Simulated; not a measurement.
The system is Bi.

```
Bi
1.0
    -1.98143    1.98143    1.98143
     1.98143   -1.98143    1.98143
     1.98143    1.98143   -1.98143
Bi
1
Cartesian
  0.0000 0.0000 0.0000
```

This isn't the form of Bi at room conditions, which is rhombohedral.

Base run:

- Program: an electronic-structure code
- Functional: LDA
- Potentials or basis: all-electron LAPW, scalar-relativistic
- Cutoff: 160 eV
- Density cutoff: 638 eV
- Basis error allowed: 0.001 eV/atom
- k mesh: 9 × 9 × 9
- Occupations: fermi-dirac, width 0.05 eV
- Spin: no spin polarisation

Its results: pressure -3.3 GPa.

After a change of settings the same cell gave: pressure 0.1 GPa. Which change was it?
A. functional from LDA to PBEsol
B. functional from LDA to r2SCAN
C. functional from LDA to BLYP
D. occupations from fermi-dirac, width 0.05 eV to gaussian, width 0.05 eV

B.

Not every run made on this cell is shown here.

Timing: 5 timed runs behind this took 3.6 to 11 s of wall time each (median 4.5 s), on one thread of various Arm Neoverse and Intel Xeon processors. The hosts were shared, and the program was a development build.
